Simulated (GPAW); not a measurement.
CrSe2 in GPAW: convergence with k mesh

Input of the first run (k mesh 3 × 3 × 2); the others differ in this setting and in those tied to it:

Contents of run.py:

```python
import numpy as np
from ase.dft.bandgap import bandgap
from ase.io import read, write
from ase.units import GPa
from gpaw import GPAW, PW, setup_paths
from gpaw.hyperfine import hyperfine_parameters

setup_paths.insert(0, '.')

atoms = read('CrSe2.cif')
atoms.set_initial_magnetic_moments([0.0, 0.0, 3.0])

calc = GPAW(mode=PW(450),
            xc='WC',
            kpts={'size': (3, 3, 2), 'gamma': True},
            occupations={'name': 'fermi-dirac', 'width': 0.05},
            nbands=20,
            convergence={'density': 1e-05, 'energy': 1e-05},
            maxiter=150,
            txt='gpaw.txt')
atoms.calc = calc
energy = atoms.get_potential_energy()
forces = atoms.get_forces()
stress = atoms.get_stress()
calc.write('gs.gpw')
write('result.traj', atoms)
print(f'Energy: {energy:.6f} eV')
print('Forces (eV/A):')
print(forces.round(4))
print('Stress (GPa):', (stress / GPa).round(3))
print('Moments:', calc.get_magnetic_moments().round(3))
print('Fermi level:', round(calc.get_fermi_level(), 4), 'eV')
print(f'Gap: {bandgap(calc)[0]:.4f} eV, direct: {bandgap(calc, direct=True)[0]:.4f} eV')

mu_N = 3.15245125e-8  # eV/T
for core in (True, False):
    A = hyperfine_parameters(calc, exclude_core=not core)
    for a, A_vv in zip(atoms, A):
        iso = np.trace(A_vv) / 3
        dip = np.linalg.eigvalsh(A_vv - iso * np.eye(3))
        print('with core' if core else 'valence', a.symbol, f'contact field {iso / (2 * mu_N):.3f} T, dipolar',
              *(dip / (2 * mu_N)).round(3), 'T')
```

Contents of CrSe2.cif:

```cif
data_CrSe2
_cell_length_a 3.52806580
_cell_length_b 3.52806580
_cell_length_c 5.77302686
_cell_angle_alpha 90.00000000
_cell_angle_beta 90.00000000
_cell_angle_gamma 120.00000000
_space_group_name_H-M_alt 'P-3m1'
_space_group_name_Hall '-P 3 2"'
_space_group_IT_number 164
loop_
_space_group_symop_operation_xyz
'x,y,z'
'-x,-y,-z'
'-y,x-y,z'
'y,-x+y,-z'
'-x+y,-x,z'
'x-y,x,-z'
'y,x,-z'
'-y,-x,z'
'x-y,-y,-z'
'-x+y,y,z'
'-x,-x+y,-z'
'x,x-y,z'
loop_
_atom_site_label
_atom_site_type_symbol
_atom_site_symmetry_multiplicity
_atom_site_Wyckoff_symbol
_atom_site_fract_x
_atom_site_fract_y
_atom_site_fract_z
_atom_site_occupancy
Se1 Se 2 d 0.3333333333 0.6666666667 0.2471489900 1
Cr1 Cr 1 a 0.0000000000 0.0000000000 0.0000000000 1
```

Potentials or basis: PAW data sets generated in the run's folder for this functional, pw.

Launch:

```bash
$ gpaw-setup -f WC Cr Se
$ OMP_NUM_THREADS=1 python run.py
```

The cell comes from a database or a generator and needn't be the stable form of this composition.

Hardware: 1 thread of Arm Neoverse V1, with other jobs on the host.

| k mesh | energy less the tightest run, at zero smearing (meV/atom) | pressure (GPa) | largest force (eV/Å) | largest site moment (μB) | SCF cycles | CPU time (s) | peak memory (GiB) |
| --- | --- | --- | --- | --- | --- | --- | --- |
| 3 × 3 × 2 | 43.72 | -2.34 | 0.073 | 2.51 | 13 | 15 | 0.15 |
| 4 × 4 × 2 | 5.78 | -3.16 | 0.119 | 2.45 | 14 | 18 | 0.15 |
| 5 × 5 × 3 | 1.17 | -3.26 | 0.094 | 2.47 | 13 | 23 | 0.16 |
| 7 × 7 × 4 | -2.49 | -3.51 | 0.033 | 2.41 | 13 | 43 | 0.17 |
| 8 × 8 × 4 | -0.47 | -3.49 | 0.018 | 2.41 | 13 | 52 | 0.18 |
| 10 × 10 × 5 | 0.00 | -3.44 | 0.030 | 2.42 | 13 | 81 | 0.21 |

Against the tightest run, the energy stays within 1 meV/atom from 8 × 8 × 4 on; the pressure stays within 0.1 GPa from 7 × 7 × 4 on; the largest site moment stays within 0.02 μB from 7 × 7 × 4 on. Not settled before the last step: the largest force (to 0.005 eV/Å). Meshes of other sizes hit other points, so gaps and Fermi surfaces needn't settle smoothly. The tightest run that finished is the yardstick and may itself not be fully converged.

Caveat, for the tightest run too: the cutoff is short for stress and forces, so pressures can be off by a GPa or more; the dipolar part lacks the spin inside other atoms' spheres; this functional lacks dispersion, which binds the layers, so the pressure and a relaxed spacing across them are unreliable; a cell with one magnetic atom can't hold antiferromagnetic order, which such compounds often take.
